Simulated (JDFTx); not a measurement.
A run of JDFTx 1.7.0 (patched build):

The input ScF3.in:

```
lattice \
    7.5824315888     0.0000000000     0.0000000000 \
    0.0000000000     7.5824315888     0.0000000000 \
    0.0000000000     0.0000000000     7.5824315888
coords-type Lattice
ion Sc    -0.0026290000    -0.0040260000     0.0086180000 1
ion F      0.0005980000     0.0014760000     0.5184280000 1
ion F      0.0126750000     0.5126670000     0.0004400000 1
ion F      0.4979370000     0.0056210000    -0.0055840000 1

ion-species pseudo/Sc.upf
ion-species pseudo/F.upf
elec-cutoff 42 336
elec-ex-corr gga-PBE
kpoint-folding 7 7 7
elec-smearing Fermi 0.0018374661
elec-n-bands 23
electronic-SCF nIterations 100 energyDiffThreshold 1e-09
electronic-minimize nIterations 30 energyDiffThreshold 1e-7
converge-empty-states yes
forces-output-coords Cartesian

dump-name run.$VAR
dump End Ecomponents EigStats BandEigs Kpoints Forces Stress
```

Potentials or basis: PseudoDojo-SR-PBE-0.5-standard.

The run is started by

```console
$ jdftx -c 1 -i ScF3.in -o ScF3.out
```

Hardware: 1 thread of Intel(R) Xeon(R) 6975P-C (Granite Rapids) (shared host).

Question: Estimate the wall time of this run.

Answer: Run time: 9.9 min on 1 thread of Intel(R) Xeon(R) 6975P-C (Granite Rapids) (shared host), peak memory 1.2 GiB. Counts: scf iterations 12, bands 23, k points 172, plane waves 5669.
